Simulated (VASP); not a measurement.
# TaC under changes of volume

One of the cells (11.205 Å³/atom); the others are scaled copies at fixed shape and fractional positions:

```xyz
2
Lattice="0.0000 2.2377 2.2377 2.2377 0.0000 2.2377 2.2377 2.2377 0.0000" Properties=species:S:1:pos:R:3 pbc="T T T"
Ta    0.0000    0.0000    0.0000
C     2.2377    2.2377    2.2377
```

| Quantity | Value |
| --- | --- |
| Program | VASP 6.6.1 |
| Functional | PBEsol |
| Potentials or basis | VASP PAW PBE potentials, release 64 (Ta_pv, C) |
| Cutoff | 520 eV |
| k mesh | 10 × 10 × 10 |
| Occupations | fermi-dirac, width 0.05 eV |
| Spin | no spin polarisation |

| volume (Å³/atom) | energy over the lowest point (meV/atom) | pressure (GPa) |
| --- | --- | --- |
| 10.326 | 40.38 | 23.4 |
| 10.546 | 14.40 | 14.5 |
| 10.766 | 0.00 | 6.5 |
| 11.205 | 1.48 | -7.2 |
| 11.425 | 15.39 | -13.1 |
| 11.645 | ? | ? |

**Question.** What does the run at 11.645 Å³/atom give?

**Answer.** Energy over the lowest point 36.93 meV/atom; pressure -18.3 GPa.

Worked out: A Birch-Murnaghan fit of order 3 (a polynomial in V^(-2/3)) to the other rows has its minimum at 10.96 Å³/atom with B0 = V·E''(V) = 345 GPa and B' = 4.2. It gives 36.96 meV/atom at 11.645 Å³/atom, against the run's 36.93, and -dE/dV = -18.3 GPa, against -18.3.

Energies are extrapolated to zero smearing.

Caveats: the PAW data sets were made with another functional, which shifts forces and pressure a little.

Cost: 6 timed runs behind this (PBEsol equation of state; inputs of 2 atoms) took 11 to 18 s of wall time each (median 14 s), on one MPI rank of Intel Xeon Platinum 8259CL (Skylake/Cascade Lake). Launch command: `mpirun -np 1 vasp_std > vasp.out`. The hosts were shared with other jobs, which can slow a run.
